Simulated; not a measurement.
# CdO (Monteponite) (Fm-3m): a series of runs

The runs below take CdO (Monteponite) through band structure, single point, equation of state, with PBEsol0.

Program: an electronic-structure code. These are calculated values, not measurements. Logs are shortened: lines on timing, memory, paths and dates and some standing lists are left out, and cuts for length are marked.

## 1. The crystal as given

It takes space group Fm-3m (No. 225, cubic). The conventional cell has a = 4.699 Å, b = 4.699 Å, c = 4.699 Å, α = 90.00°, β = 90.00°, γ = 90.00°. Cd (site symmetry m-3m) has 6 O at 2.35 Å as nearest neighbours. O (site symmetry m-3m) has 6 Cd at 2.35 Å as nearest neighbours.

## 2. Band structure, PBEsol0

Contents of input.yaml:

```yaml
crystal:
  lattice:
    - [0.0, 2.3495, 2.3495]
    - [2.3495, 0.0, 2.3495]
    - [2.3495, 2.3495, 0.0]
  atoms:
    - { symbol: Cd, position: [0.0, 0.0, 0.0] }
    - { symbol: O, position: [0.5, 0.5, 0.5] }
hamiltonian:
  xc: { exchange: pbesol, correlation: pbesol, exx: { coeff: 0.25 } }
  pseudopotentials: { kind: paw }
kpoints:
  mp_grid: { grid: [6, 6, 6] }
  band_path:
    path:
      - [[0.0, 0.0, 0.0], [0.5, 0.0, 0.5], [0.5, 0.25, 0.75], [0.375, 0.375, 0.75], [0.0, 0.0, 0.0], [0.5, 0.5, 0.5], [0.625, 0.25, 0.625], [0.5, 0.25, 0.75], [0.5, 0.5, 0.5], [0.375, 0.375, 0.75]]
      - [[0.625, 0.25, 0.625], [0.5, 0.0, 0.5]]
    npoints: 4
scf:
  occupations: { method: fermi_dirac, width: 0.05 }
  n_extra_bands: 6
output:
  forces: true
  stress: true
  eigenvalues: true
  fatbands: false
```

Potentials or basis: built-in PAW.

On the command line:

```sh
> dft run input.yaml --threads 2 --pin off --max-ram 5632MiB --backend cpu --events-out ev --progress --plain --runs-dir out
```

What it wrote:

```text
Warning: output.stress: scf.convergence.dr2_threshold = 1e-7 eV (the SCF's general default) is looser than the 2e-10 eV advised for a printed stress (1e-10 eV for each atom of the cell: 2). What an SCF threshold leaves in a stress goes as its square root, and in the free energy as the threshold itself, and one threshold admits the most on a small cell: of the crystals measured, under no hybrid functional and no lock of the moments, on runs that ended without the residual-converged pass, on stresses that held no estimate of that error, the worst erred by over 100 MPa in a component at 1e-7 eV an atom and by under 5 at 1e-10. Set scf.convergence.dr2_threshold to 2e-10 eV or tighter. The threshold is an SCF's pass mark: one that does not reach it within its budget of iterations ends unconverged, or closes short of it on a stop that the run arms, and scf.convergence.dr2_threshold's page says what that costs each kind of run
Warning: output.stress: scf.exx.energy_threshold = 1e-6 eV is looser than the 2e-8 eV advised for a stress under a hybrid functional (1e-8 eV for each atom of the cell: 2). Every SCF of the exchange loop can meet its threshold on dr2 while the loop round them stops early: no threshold on dr2 bounds what that leaves in the stress. Set scf.exx.energy_threshold to 2e-8 eV or tighter. The threshold is the loop's pass mark: a loop that does not reach it within its budget of cycles ends unconverged, and scf.exx.energy_threshold's page has the law
Warning: RAYON_NUM_THREADS=2 ignored (pool sized by the plan → 2); use --threads N
scf.n_extra_bands = 6 over 13 filled bands (N_el = 26.0): the run solves 19 bands
Engine: dft, aarch64-unknown-linux-gnu
Pseudopotentials: kind: paw
Pseudopotential: Cd, paw, valence charge 20, recommended cutoff 420 eV (normal), Cd.paw
Pseudopotential: O, paw, valence charge 6, recommended cutoff 420 eV (normal), O.paw
Functional definition: unnamed
  parameter a_1 = 0.25
  exchange = (1 - a_1)*pbe_x(mu = 0.12345679012345678) + a_1*exact_x
  correlation = pbe_c(beta = 0.046)
Crystal: 2 atoms, lattice volume = 25.939 Å³
Basis set: ecut = 420 eV, 531 PW (Γ), exchange–correlation on 48×48×48 points (8 copies of the dense FFT grid, shifted against one another)
Bands: 19, of which v1, the nominal top of the filled ones, is band 13 counted from 1 (12 counted from 0)
Symmetry: 48 space group operations
Space group: Fm-3m (ITA 225), of the structure as read, at distance tolerance 3.0e-5 Å
k-points: 16 of 216
Non-local potential: Cd, projectors of the file, l = 0: 3, l = 1: 2, l = 2: 2, l = 3: 1
Non-local potential: O, projectors of the file, l = 0: 2, l = 1: 2, l = 2: 1
PAW form: soft (Blöchl's): semilocal exchange-correlation on the pseudo side does not see the compensation charge
PAW frozen core: Cd, regenerated for the run's functional, and the local potential with it (the file was generated under x = pbe(κ = 0.804, μ = 0.2195149727645171), c = pbe(β = 0.06672455060314922))
PAW frozen core: O, regenerated for the run's functional, and the local potential with it (the file was generated under x = pbe(κ = 0.804, μ = 0.2195149727645171), c = pbe(β = 0.06672455060314922))
PAW one-centre angular grid: Cd, 590 points (default); XC on 64 Gauss nodes
PAW one-centre angular grid: O, 110 points (default); XC on 64 Gauss nodes
Initial density: superposition of atomic densities (neutral atoms: chi_scale 0, normalization atom), corrected by the library's trained network
Initial wavefunctions: pseudopotential atomic-orbital guess
Functional: x = pbesol(κ = 0.804, μ = 0.12345679012345678), c = pbesol(β = 0.046), warm-up for x = 0.75 pbesol(κ = 0.804, μ = 0.12345679012345678) + 0.25 exact, c = pbesol(β = 0.046)
SCF iter   1: F=—  HF=-8744.502604 eV  |F-HF|=—  |Δ(HF+E_count)|=         —  Δρ=1.70e-2  dr2=6.29e-2  ethr=1.77e-3  ⟨swp⟩=8.4  Hψ=1377  notcnv=0
preconditioner: auto → none  [insulator: Δε(μ)=1.354 eV  Ē_g=18.362 eV  σ=0.050 eV  W_gap=0.92  n_scr=14 (ndim 8)  ℏωp=30.9 eV  f_vac=0.000  D(μ)=0.17/eV (n_scr^D=0)]
SCF iter   2: F=—  HF=-8744.487531 eV  |F-HF|=—  |Δ(HF+E_count)|=   1.51e-2  Δρ=5.69e-3  dr2=8.65e-3  ethr=2.42e-4  ⟨swp⟩=3.0  Hψ=635  notcnv=0  defer=3
iter 3 solved again at ethr=6.73e-7 eV; its pass at ethr=3.33e-5 eV (dr2=1.75e-4 eV) is discarded
SCF iter   3: F=—  HF=-8744.485759 eV  |F-HF|=—  |Δ(HF+E_count)|=   1.77e-3  Δρ=9.70e-4  dr2=1.39e-4  ethr=6.73e-7  ⟨swp⟩=3.0  Hψ=1187  notcnv=0
eigensolver tolerance schedule: the retry pair's looser diagonalisation over-reported the residual by 0.26 of it (diagonalisation noise at 0.27 of the residual, at the tolerance the schedule requests for it); recorded, not acted on — ethr = c·dr2/N_el stays at c = 1.0e-1
SCF iter   4: F=—  HF=-8744.485720 eV  |F-HF|=—  |Δ(HF+E_count)|=   3.85e-5  Δρ=2.75e-4  dr2=1.03e-5  ethr=5.33e-7  ⟨swp⟩=3.0  Hψ=595  notcnv=0
SCF iter   5: F=—  HF=-8744.485721 eV  |F-HF|=—  |Δ(HF+E_count)|=   6.25e-7  Δρ=3.09e-5  dr2=2.13e-7  ethr=3.97e-8  ⟨swp⟩=2.6  Hψ=526  notcnv=0
SCF iter   6: F=—  HF=-8744.485721 eV  |F-HF|=—  |Δ(HF+E_count)|=   1.31e-8  Δρ=6.77e-6  dr2=6.52e-9  ethr=8.20e-10  ⟨swp⟩=3.0  Hψ=629  notcnv=0
SCF iter   7: F=—  HF=-8744.485721 eV  |F-HF|=—  |Δ(HF+E_count)|=   1.67e-9  Δρ=3.70e-6  dr2=1.79e-9  ethr=2.51e-11  ⟨swp⟩=3.2  Hψ=619  notcnv=0
SCF iter   8: F=-8744.485721 eV  HF=-8744.485721 eV  |F-HF|=4.73e-11  |Δ(HF+E_count)|=  6.88e-10  Δρ=6.39e-7  dr2=4.88e-11  ethr=6.88e-12  ⟨swp⟩=3.0  Hψ=588  notcnv=0
SCF 1 converged in 8 iterations: F = -8744.485721 eV  dr2 = 4.88e-11
Initial density: handed on by an earlier stage of this run
Initial wavefunctions: those handed on with the density
Functional: x = 0.75 pbesol(κ = 0.804, μ = 0.12345679012345678) + 0.25 exact, c = pbesol(β = 0.046)
Frozen-core exchange: fock
iter 1 solved again at ethr=1.93e-4 eV; its pass at ethr=1.00e-1 eV (dr2=5.02e-2 eV) is discarded
SCF iter   1: F=—  HF=-8769.192399 eV  |F-HF|=—  |Δ(HF+E_count)|=         —  Δρ=1.37e-2  dr2=5.36e-2  ethr=1.93e-4  ⟨swp⟩=3.1  Hψ=1255  notcnv=0
preconditioner: auto → none  [insulator: Δε(μ)=0.945 eV  Ē_g=21.843 eV  σ=0.050 eV  W_gap=1.00  n_scr=14 (ndim 8)  ℏωp=30.9 eV  f_vac=0.000  D(μ)=0.00/eV (n_scr^D=0)]
SCF iter   2: F=—  HF=-8769.196445 eV  |F-HF|=—  |Δ(HF+E_count)|=   4.05e-3  Δρ=7.32e-3  dr2=5.79e-3  ethr=1.84e-4  ⟨swp⟩=3.0  Hψ=732  notcnv=0
SCF iter   3: F=—  HF=-8769.196083 eV  |F-HF|=—  |Δ(HF+E_count)|=   3.62e-4  Δρ=3.29e-3  dr2=8.94e-4  ethr=2.12e-5  ⟨swp⟩=2.1  Hψ=520  notcnv=0
SCF iter   4: F=—  HF=-8769.195816 eV  |F-HF|=—  |Δ(HF+E_count)|=   2.67e-4  Δρ=8.83e-4  dr2=1.94e-4  ethr=3.43e-6  ⟨swp⟩=3.0  Hψ=622  notcnv=0
SCF iter   5: F=-8769.195743 eV  HF=-8769.195746 eV  |F-HF|=2.59e-6  |Δ(HF+E_count)|=   7.03e-5  Δρ=1.09e-4  dr2=3.37e-6  ethr=7.20e-7  ⟨swp⟩=3.0  Hψ=575  notcnv=0
SCF 2 stopped early in 5 iterations: F = -8769.195743 eV  dr2 = 3.37e-6
hybrid outer 1: dexx = +2.231e-2 eV, tail = 4.50e-5 eV
Frozen-core exchange: fock
SCF iter   1: F=—  HF=-8769.195813 eV  |F-HF|=—  |Δ(HF+E_count)|=         —  Δρ=6.85e-5  dr2=3.58e-7  ethr=8.65e-7  ⟨swp⟩=4.0  Hψ=747  notcnv=0
preconditioner: auto → none  [insulator: Δε(μ)=1.483 eV  Ē_g=21.768 eV  σ=0.050 eV  W_gap=1.00  n_scr=14 (ndim 8)  ℏωp=30.9 eV  f_vac=0.003  D(μ)=0.00/eV (n_scr^D=0)]
SCF iter   2: F=—  HF=-8769.195813 eV  |F-HF|=—  |Δ(HF+E_count)|=   7.03e-7  Δρ=5.04e-5  dr2=2.41e-7  ethr=1.20e-9  ⟨swp⟩=4.0  Hψ=795  notcnv=0
SCF iter   3: F=—  HF=-8769.195813 eV  |F-HF|=—  |Δ(HF+E_count)|=   3.15e-8  Δρ=1.34e-5  dr2=4.11e-8  ethr=9.10e-10  ⟨swp⟩=3.1  Hψ=564  notcnv=0  defer=1
SCF iter   4: F=-8769.195813 eV  HF=-8769.195813 eV  |F-HF|=7.21e-9  |Δ(HF+E_count)|=   1.03e-8  Δρ=6.46e-6  dr2=7.89e-9  ethr=1.46e-10  ⟨swp⟩=3.1  Hψ=592  notcnv=0  defer=3
SCF 3 converged in 4 iterations: F = -8769.195813 eV  dr2 = 7.89e-9
  Residual-converged pass: ⟨swp⟩=2.9  Hψ=578  notcnv=0  max |occ|·‖R‖ = 2.4e-6 eV (tolerance 2.4e-6 eV)  dr2=7.62e-9  dr2_onsite=7.59e-10  max |Δocc| = 1.3e-15
hybrid outer 2: dexx = +6.688e-7 eV, tail = 4.88e-8 eV, Δε = 5.23e-3 eV (about 2.10e-4 eV left of the loop's levels)
NSCF: frozen V_eff on 42 k-points
hybrid SCF converged: 2 outer / 9 inner (+8 warm-up), last move |dexx| = 6.69e-7 eV, tail = 4.88e-8 eV
Stability not checked: this state was not tested for a lower state beside it, because the functional holds exact exchange (a hybrid, or Hartree-Fock), whose exchange loop this test does not read (fock_operator; see scf.lower_state_search)
Free energy (F): -8769.195813 eV
Frozen-core exchange: fock
Harris-Foulkes:  -8769.195813 eV  (|F-HF|=7.21e-9)
Internal energy: -8769.195813 eV  (E = F + TS)
E sigma→0 (E₀):  -8769.195813 eV
Entropy (-TS):   -0.000000 eV (-0.000 meV/atom)
Fermi energy:    11.953281 eV
--- Per-component energies (eV) ---
  E_band       = -433.958180
  E_kinetic    = 680.942313
  E_local      = -3039.884390  (includes V_loc(G=0)·N_el)
  E_nonlocal   = 87.365281
  E_hartree    = 1408.066156
  E_xc         = -191.370879
  E_vxc        = -242.066953  (∫ρ·V_xc dr)
  E_exx        = -118.399926  (= α·E_x^exact, valence–valence)
  E_paw        = -4131.963245  (= ΣΔE_a)
  E_vpaw       = -499.654349  (= ΣTr[D̂ρ^β])
  E_aug_tail   = 0.002371  (compensation charges beyond the density's cutoff)
  E_ewald      = -3463.600073
  E_core_change = -0.353424  (= ΣΔE_core)
  E_smearing   = -0.000000  (= −TS)
  E_closure    = 0.000003  (closes the sum)
  Σ components = -8769.195813   (vs F -8769.195813, Δ=0.00e0)
--- Forces (eV/Å), atoms counted from 1 ---
  atom   1  Cd    -0.00000000     0.00000000     0.00000000
  atom   2  O      0.00000000    -0.00000000    -0.00000000
  max |Σ_I F_I| component: 1.39e-29 eV/Å
--- Stress (GPa, compression-positive) ---
       -4.471356       0.000000      -0.000000
        0.000000      -4.471356      -0.000000
        0.000000       0.000000      -4.471356
  P = ⅓ Tr σ = -4.4714 GPa (-44.714 kbar)
--- Band table (eV; the first three rows and the last of 16) ---
  k-point 0: bands = ["-93.9014", "-53.6737", "-53.6737", "-53.6737", "-7.7924", "3.5989", "3.5989", "3.5989", "3.8521", "3.8521", "9.7487", "9.7487", "9.7487", "12.6326", "27.8203", "30.5909", "30.5909", "30.5909", "32.2761"]
  k-point 1: bands = ["-93.9011", "-53.6785", "-53.6745", "-53.6745", "-7.5973", "3.4775", "3.5358", "3.5358", "3.7906", "3.7906", "8.2439", "10.1139", "10.1139", "14.5911", "25.4969", "28.8785", "28.8785", "29.8916", "32.5710"]
  k-point 2: bands = ["-93.9005", "-53.6881", "-53.6759", "-53.6759", "-7.1762", "3.0226", "3.1259", "3.1259", "4.0274", "4.0274", "7.1530", "10.8088", "10.8088", "16.8368", "22.3240", "26.4478", "26.4478", "30.5896", "34.0711"]
  k-point 15: bands = ["-93.8997", "-53.6888", "-53.6838", "-53.6812", "-7.0305", "3.2807", "3.5450", "3.7938", "4.3129", "4.4995", "7.2979", "8.3171", "9.0653", "18.9465", "22.2768", "23.0302", "25.2776", "30.0695", "34.4501"]
```

It took 1.8 min on 2 threads of Arm Neoverse V1, shared host; peak memory 0.85 GiB.

What came out:

| Quantity | Value |
| --- | --- |
| Free energy | -8769.1958 eV |
| Pressure | -4.5 GPa |
| Band gap on the k mesh | 1.48 eV, indirect (least direct gap 2.88 eV) |
| Band gap along the path | 1.48 eV, indirect (least direct gap 2.88 eV) |

Levels at the corners of the path, in eV from the valence-band top:
| point | band 11 | band 12 | band 13 | band 14 | band 15 | band 16 |
| --- | --- | --- | --- | --- | --- | --- |
| Γ | -1.40 | -1.40 | -1.40 | 1.48 | 16.67 | 19.44 |
| X | -4.68 | -2.51 | -2.51 | 6.27 | 11.09 | 13.35 |
| W | -3.27 | -3.27 | -1.98 | 8.55 | 11.35 | 11.35 |
| K | -3.72 | -3.11 | -1.39 | 7.90 | 10.96 | 11.11 |
| Γ | -1.40 | -1.40 | -1.40 | 1.48 | 16.67 | 19.44 |
| L | -4.17 | 0.00 | 0.00 | 6.47 | 10.06 | 14.31 |
| U | -3.72 | -3.11 | -1.39 | 7.90 | 10.96 | 11.11 |
| W | -3.27 | -3.27 | -1.98 | 8.55 | 11.35 | 11.35 |
| L | -4.17 | 0.00 | 0.00 | 6.47 | 10.06 | 14.31 |
| K | -3.72 | -3.11 | -1.39 | 7.90 | 10.96 | 11.11 |
| U | -3.72 | -3.11 | -1.39 | 7.90 | 10.96 | 11.11 |
| X | -4.68 | -2.51 | -2.51 | 6.27 | 11.09 | 13.35 |

Caveat: the pressure holds a Pulay correction of +0.5 GPa for the finite cutoff; the PAW data sets come from PBE, with cores solved anew for the run's functional, which leaves a small shift of forces and pressure; the thresholds are loose for stress.

## 3. Single point, PBEsol0, 12.19 Å³/atom (volume scaled by 0.94)

Contents of input.yaml:

```yaml
crystal:
  lattice:
    - [0.0, 2.3015375624, 2.3015375624]
    - [2.3015375624, 0.0, 2.3015375624]
    - [2.3015375624, 2.3015375624, 0.0]
  atoms:
    - { symbol: Cd, position: [0.0, 0.0, 0.0] }
    - { symbol: O, position: [0.5, 0.5, 0.5] }
hamiltonian:
  xc: { exchange: pbesol, correlation: pbesol, exx: { coeff: 0.25 } }
  pseudopotentials: { kind: paw }
kpoints:
  mp_grid: { grid: [5, 5, 5] }
scf:
  occupations: { method: fermi_dirac, width: 0.05 }
output:
  forces: true
  stress: true
  eigenvalues: true
```

Potentials or basis: built-in PAW.

On the command line:

```sh
> dft run input.yaml --threads 2 --pin off --max-ram 5632MiB --backend cpu --events-out ev --progress --plain --runs-dir out
```

What it wrote:

```text
Warning: output.stress: scf.convergence.dr2_threshold = 1e-7 eV (the SCF's general default) is looser than the 2e-10 eV advised for a printed stress (1e-10 eV for each atom of the cell: 2). What an SCF threshold leaves in a stress goes as its square root, and in the free energy as the threshold itself, and one threshold admits the most on a small cell: of the crystals measured, under no hybrid functional and no lock of the moments, on runs that ended without the residual-converged pass, on stresses that held no estimate of that error, the worst erred by over 100 MPa in a component at 1e-7 eV an atom and by under 5 at 1e-10. Set scf.convergence.dr2_threshold to 2e-10 eV or tighter. The threshold is an SCF's pass mark: one that does not reach it within its budget of iterations ends unconverged, or closes short of it on a stop that the run arms, and scf.convergence.dr2_threshold's page says what that costs each kind of run
Warning: output.stress: scf.exx.energy_threshold = 1e-6 eV is looser than the 2e-8 eV advised for a stress under a hybrid functional (1e-8 eV for each atom of the cell: 2). Every SCF of the exchange loop can meet its threshold on dr2 while the loop round them stops early: no threshold on dr2 bounds what that leaves in the stress. Set scf.exx.energy_threshold to 2e-8 eV or tighter. The threshold is the loop's pass mark: a loop that does not reach it within its budget of cycles ends unconverged, and scf.exx.energy_threshold's page has the law
Warning: RAYON_NUM_THREADS=2 ignored (pool sized by the plan → 2); use --threads N
Engine: dft, aarch64-unknown-linux-gnu
Pseudopotentials: kind: paw
Pseudopotential: Cd, paw, valence charge 20, recommended cutoff 420 eV (normal), Cd.paw
Pseudopotential: O, paw, valence charge 6, recommended cutoff 420 eV (normal), O.paw
Functional definition: unnamed
  parameter a_1 = 0.25
  exchange = (1 - a_1)*pbe_x(mu = 0.12345679012345678) + a_1*exact_x
  correlation = pbe_c(beta = 0.046)
Crystal: 2 atoms, lattice volume = 24.383 Å³
Basis set: ecut = 420 eV, 531 PW (Γ), exchange–correlation on 48×48×48 points (8 copies of the dense FFT grid, shifted against one another)
Bands: 17, of which v1, the nominal top of the filled ones, is band 13 counted from 1 (12 counted from 0)
Symmetry: 48 space group operations
Space group: Fm-3m (ITA 225), of the structure as read, at distance tolerance 2.9e-5 Å
k-points: 10 of 125
Non-local potential: Cd, projectors of the file, l = 0: 3, l = 1: 2, l = 2: 2, l = 3: 1
Non-local potential: O, projectors of the file, l = 0: 2, l = 1: 2, l = 2: 1
PAW form: soft (Blöchl's): semilocal exchange-correlation on the pseudo side does not see the compensation charge
PAW frozen core: Cd, regenerated for the run's functional, and the local potential with it (the file was generated under x = pbe(κ = 0.804, μ = 0.2195149727645171), c = pbe(β = 0.06672455060314922))
PAW frozen core: O, regenerated for the run's functional, and the local potential with it (the file was generated under x = pbe(κ = 0.804, μ = 0.2195149727645171), c = pbe(β = 0.06672455060314922))
PAW one-centre angular grid: Cd, 590 points (default); XC on 64 Gauss nodes
PAW one-centre angular grid: O, 110 points (default); XC on 64 Gauss nodes
Initial density: superposition of atomic densities (neutral atoms: chi_scale 0, normalization atom), corrected by the library's trained network
Initial wavefunctions: pseudopotential atomic-orbital guess
Functional: x = pbesol(κ = 0.804, μ = 0.12345679012345678), c = pbesol(β = 0.046), warm-up for x = 0.75 pbesol(κ = 0.804, μ = 0.12345679012345678) + 0.25 exact, c = pbesol(β = 0.046)
SCF iter   1: F=—  HF=-8744.456569 eV  |F-HF|=—  |Δ(HF+E_count)|=         —  Δρ=1.66e-2  dr2=5.51e-2  ethr=1.77e-3  ⟨swp⟩=8.2  Hψ=743  notcnv=0
preconditioner: auto → none  [insulator: Δε(μ)=2.088 eV  Ē_g=15.750 eV  σ=0.050 eV  W_gap=0.96  n_scr=14 (ndim 8)  ℏωp=31.9 eV  f_vac=0.000  D(μ)=0.31/eV (n_scr^D=0)]
[... 33 lines left out ...]
Stability not checked: this state was not tested for a lower state beside it, because the functional holds exact exchange (a hybrid, or Hartree-Fock), whose exchange loop this test does not read (fock_operator; see scf.lower_state_search)
Free energy (F): -8769.188598 eV
Frozen-core exchange: fock
Harris-Foulkes:  -8769.188598 eV  (|F-HF|=4.93e-9)
Internal energy: -8769.188598 eV  (E = F + TS)
E sigma→0 (E₀):  -8769.188598 eV
Fermi energy:    13.265271 eV
--- Per-component energies (eV) ---
  E_band       = -404.424954
  E_kinetic    = 683.284016
  E_local      = -2927.007891  (includes V_loc(G=0)·N_el)
  E_nonlocal   = 87.634264
  E_hartree    = 1365.890929
  E_xc         = -192.016984
  E_vxc        = -242.928704  (∫ρ·V_xc dr)
  E_exx        = -118.666341  (= α·E_x^exact, valence–valence)
  E_paw        = -4132.176467  (= ΣΔE_a)
  E_vpaw       = -499.859869  (= ΣTr[D̂ρ^β])
  E_aug_tail   = 0.002384  (compensation charges beyond the density's cutoff)
  E_ewald      = -3535.779083
  E_core_change = -0.353424  (= ΣΔE_core)
  E_smearing   = -0.000000  (= −TS)
  E_closure    = 0.000000  (closes the sum)
  Σ components = -8769.188598   (vs F -8769.188598, Δ=-1.82e-12)
--- Forces (eV/Å), atoms counted from 1 ---
  atom   1  Cd    -0.00000000     0.00000000     0.00000000
  atom   2  O      0.00000000    -0.00000000     0.00000000
  max |Σ_I F_I| component: 7.76e-30 eV/Å
--- Stress (GPa, compression-positive) ---
        5.580541       0.000000      -0.000000
       -0.000000       5.580541      -0.000000
       -0.000000       0.000000       5.580541
  P = ⅓ Tr σ = 5.5805 GPa (55.805 kbar)
--- Band table (eV; the first three rows and the last of 10) ---
  k-point 0: bands = ["-92.6567", "-52.4327", "-52.4327", "-52.4327", "-7.0238", "4.7563", "4.7563", "4.7563", "5.0465", "5.0465", "10.7366", "10.7366", "10.7366", "14.0997", "29.1460", "32.3481", "32.3481"]
  k-point 1: bands = ["-92.6560", "-52.4416", "-52.4341", "-52.4341", "-6.7107", "4.5144", "4.5694", "4.5694", "5.0189", "5.0189", "8.9406", "11.3509", "11.3509", "16.5737", "26.3101", "30.1221", "30.1221"]
  k-point 2: bands = ["-92.6550", "-52.4563", "-52.4363", "-52.4363", "-6.1465", "3.7524", "4.0297", "4.0297", "5.3491", "5.3491", "8.1091", "12.2677", "12.2677", "18.7471", "23.2760", "27.4464", "27.4464"]
  k-point 9: bands = ["-92.6544", "-52.4522", "-52.4466", "-52.4409", "-6.1377", "4.3608", "4.4443", "4.5795", "5.4671", "5.6067", "8.5732", "9.3513", "10.8962", "21.1476", "23.2526", "24.3386", "27.2967"]
```

Run time: 7.2 s. Hardware: 2 threads of Arm Neoverse V1, shared host; peak memory 0.61 GiB.

Results:

```yaml
Free_energy: -8769.1886 eV
Pressure: 5.6 GPa
Band_gap_on_the_k_mesh: 1.83 eV, indirect (least direct gap 3.36 eV)
```

Caveat: the k mesh is coarse (spacing up to 0.47 Å⁻¹), so the values aren't converged, least of all with exact exchange; odd divisions of the mesh miss points on the zone boundary, where band edges often lie, so the gap on the mesh can be too wide; the pressure holds a Pulay correction of +0.6 GPa for the finite cutoff; the PAW data sets come from PBE, with cores solved anew for the run's functional, which leaves a small shift of forces and pressure; the thresholds are loose for stress.

(Continued in part 2 of 2.)
